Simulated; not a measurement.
**EuAg2: one geometry, two states**

An SCF can end in more than one state. Here EuAg2, a database structure at a slightly changed volume, is run from each state found earlier: which lies lowest, and what else changes?

Method: DFT, PBE, plane waves, PAW.

### Step 1. The structure

Symmetry: Imma, No. 74, orthorhombic system. The conventional cell has a = 4.785 Å, b = 7.534 Å, c = 8.215 Å, α = 90.00°, β = 90.00°, γ = 90.00°. Ag (site symmetry m) has 4 Ag at 2.73 to 2.94 Å as nearest neighbours. Eu (site symmetry mm2) has 12 Ag at 3.28 to 3.51 Å as nearest neighbours.

As a file:

```
Ag Eu
1.0
     0.00000    0.00000    8.21453
     4.78473    0.00000    0.00000
     0.00000    7.53357    0.00000
Ag Eu
8 4
Direct
  0.17000 0.00000 0.06000
  0.67000 0.50000 0.56000
  0.17000 0.00000 0.44000
  0.67000 0.50000 0.94000
  0.33000 0.50000 0.44000
  0.83000 0.00000 0.94000
  0.33000 0.50000 0.06000
  0.83000 0.00000 0.56000
  0.04000 0.50000 0.75000
  0.54000 0.00000 0.25000
  0.46000 0.00000 0.75000
  0.96000 0.50000 0.25000
```

The states: A, Eu9 up, Eu10 up, Eu11 up, Eu12 up (collinear spin); B, Eu9 up, Eu10 down, Eu11 up, Eu12 down (collinear spin). Each run reads its own saved solution as saved_state.

### Step 2. Run from state A

Input file input.yaml:

```yaml
crystal:
  lattice:
    - [0.0, 0.0, 8.21453294]
    - [4.78472795, 0.0, 0.0]
    - [0.0, 7.53357166, 0.0]
  atoms:
    - { symbol: Ag, position: [0.17, 0.0, 0.06], spin: 0.0 }
    - { symbol: Ag, position: [0.67, 0.5, 0.56], spin: 0.0 }
    - { symbol: Ag, position: [0.17, 0.0, 0.44], spin: 0.0 }
    - { symbol: Ag, position: [0.67, 0.5, 0.94], spin: 0.0 }
    - { symbol: Ag, position: [0.33, 0.5, 0.44], spin: 0.0 }
    - { symbol: Ag, position: [0.83, 0.0, 0.94], spin: 0.0 }
    - { symbol: Ag, position: [0.33, 0.5, 0.06], spin: 0.0 }
    - { symbol: Ag, position: [0.83, 0.0, 0.56], spin: 0.0 }
    - { symbol: Eu, position: [0.04, 0.5, 0.75], spin: 7.0 }
    - { symbol: Eu, position: [0.54, 0.0, 0.25], spin: 7.0 }
    - { symbol: Eu, position: [0.46, 0.0, 0.75], spin: 7.0 }
    - { symbol: Eu, position: [0.96, 0.5, 0.25], spin: 7.0 }
kpoints:
  mp_grid: { grid: [3, 5, 3], shift: [0, 0, 0] }
  band_path:
    path:
      - [0.0, 0.0, 0.0]
      - [1.0, 0.0, 0.0]
      - [1.0, 0.33036372, 0.0]
      - [0.0, 0.66963628, 0.0]
      - [0.0, 0.0, 0.0]
      - [0.0, 0.0, 0.92053883]
      - [1.0, 0.0, 0.07946117]
      - [1.0, 0.0, 0.0]
      - [0.0, 0.0, 0.0]
      - [0.5, 0.5, 0.0]
      - [0.5, 0.5, 0.5]
    npoints: 7
magnetization:
  spin_polarized: true
scf:
  occupations: { method: gaussian, width: 0.1184 }
  lower_state_search: "off"
  max_iter: 200
hamiltonian:
  pseudopotentials: { kind: paw }
  xc: pbe
basis:
  ecutwfc: 420
  fft_grid_basis: typed
output:
  forces: true
  stress: true
  eigenvalues: true
  bader: true
  populations: true
  elf: true
  write_potential: true
  volumetric_format: npy
  dos:
    e_range: [-12, 8]
    de: 0.05
    projected: { site_lists: { Ag: [Ag], Eu: [Eu] } }
checkpoint:
  read: saved_state
```

Started as:

```sh
> dft run input.yaml --threads 2 --pin off --max-ram 5120MiB --backend cpu --events-out ev --progress --plain --runs-dir out
```

### Step 4. Run from state B

Input file input.yaml:

```yaml
crystal:
  lattice:
    - [0.0, 0.0, 8.21453294]
    - [4.78472795, 0.0, 0.0]
    - [0.0, 7.53357166, 0.0]
  atoms:
    - { symbol: Ag, position: [0.17, 0.0, 0.06] }
    - { symbol: Ag, position: [0.67, 0.5, 0.56] }
    - { symbol: Ag, position: [0.17, 0.0, 0.44] }
    - { symbol: Ag, position: [0.67, 0.5, 0.94] }
    - { symbol: Ag, position: [0.33, 0.5, 0.44] }
    - { symbol: Ag, position: [0.83, 0.0, 0.94] }
    - { symbol: Ag, position: [0.33, 0.5, 0.06] }
    - { symbol: Ag, position: [0.83, 0.0, 0.56] }
    - { symbol: Eu, position: [0.04, 0.5, 0.75], spin: 7.0 }
    - { symbol: Eu, position: [0.54, 0.0, 0.25], spin: -7.0 }
    - { symbol: Eu, position: [0.46, 0.0, 0.75], spin: 7.0 }
    - { symbol: Eu, position: [0.96, 0.5, 0.25], spin: -7.0 }
kpoints:
  mp_grid: { grid: [3, 5, 3], shift: [0, 0, 0] }
magnetization:
  spin_polarized: true
scf:
  occupations: { method: gaussian, width: 0.1184 }
  lower_state_search: "off"
  max_iter: 200
hamiltonian:
  pseudopotentials: { kind: paw }
  xc: pbe
basis:
  ecutwfc: 420
  fft_grid_basis: typed
output:
  forces: true
  stress: true
  eigenvalues: true
  bader: true
  populations: true
  elf: true
  write_potential: true
  volumetric_format: npy
  dos:
    e_range: [-12, 8]
    de: 0.05
    projected: { site_lists: { Ag: [Ag], Eu: [Eu] } }
checkpoint:
  read: saved_state
```

(Steps that only read results are left out.)

What does the calculation give? Wanted: for each run, free energy; largest site moment; size of the net moment; gap; pressure; largest force.

The runs gave:

| state | free energy (meV/atom) | largest site moment (μB) | size of the net moment (μB/cell) | gap (eV) | pressure (GPa) | largest force (eV/Å) | SCF cycles |
| --- | --- | --- | --- | --- | --- | --- | --- |
| A | 0.0 | 6.81 | 28.26 | metal | 0.9 | 0.49 | 15 |
| B | 2.7 | 6.80 | 0.00 | metal | 1.0 | 0.48 | 14 |

What this shows: State A wins by 2.7 meV per atom over B. Every run converged, so convergence alone does not show that a state is the lowest.

Limits of this run: an open f shell without a U or exact exchange, whose levels then sit too near the Fermi level.

Time and hardware: of two timed runs behind this (inputs of 12 atoms), the shorter needed 1.7 min of wall time and the longer 3.3 min, on 2 threads of Arm Neoverse V1. The hosts were shared, and the program was a development build.
